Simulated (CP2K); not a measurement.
MnSe:

```
Se Mn
1.0
     3.86687    0.00000    0.00000
     1.93344    3.34881    0.00000
     1.93344    1.11627    3.15729
Se Mn
1 1
Direct
  0.50000 0.50000 0.50000
  0.00000 0.00000 0.00000
```

The cell is a database's computed one.

- Program: CP2K 2026.2
- Task: single point
- Functional: PBE
- Potentials or basis: POTENTIAL_UZH Se GTH-PBE-q6, Mn GTH-PBE-q15; TZVP-MOLOPT-PBE-GTH basis
- Density cutoff: 6123 eV
- k mesh: 8 × 8 × 8
- Occupations: fermi-dirac, width 0.05 eV
- Spin: collinear spin, ferromagnetic start
- Starting moments: [0.0, 4.0] μB

On this cell: pressure -0.5 GPa; largest force zero by symmetry; net moment 4.80 μB per cell; site moments Se -0.01; Mn +4.81 μB.

The same run follows on a disturbed copy (atoms moved at random, drawn with an rms of 0.05 Å):

```xyz
2
Lattice="3.8669 0.0000 0.0000 1.9334 3.3488 0.0000 1.9334 1.1163 3.1573" Properties=species:S:1:pos:R:3 pbc="T T T"
Se    3.8615    2.2322    1.6434
Mn   -0.0032    0.0253   -0.0532
```

**Question.** What changes?

**Answer.** The energy moves by +8.9 meV/atom; pressure 0.0 GPa; largest force 0.288 eV/Å; net moment 4.81 μB per cell; site moments Se +0.00; Mn +4.81 μB.

Forces on the atoms (eV/Å):
```
Se   0.006  0.065 -0.280
Mn  -0.001 -0.046  0.275
```

Stress tensor (GPa, compression positive):
```
 0.21  0.02 -0.02
 0.02 -0.07 -0.17
-0.02 -0.17 -0.02
```

The forces don't sum to zero, so they hold noise of the program's grid.

Caveats: the basis of atomic orbitals isn't converged, which shifts pressures, moduli and gaps; a cell with one magnetic atom can't hold antiferromagnetic order, which such compounds often take.

Of two timed runs behind this (PBE single point; inputs of 2 atoms), the shorter took 4.6 min of wall time and the longer 6.4 min, on one thread of AMD EPYC 9R14 (Zen 4). Launch command: `OMP_NUM_THREADS=1 cp2k.psmp -i mnse_scf.inp -o mnse_scf.out`. The hosts were shared with other jobs, which can slow a run.
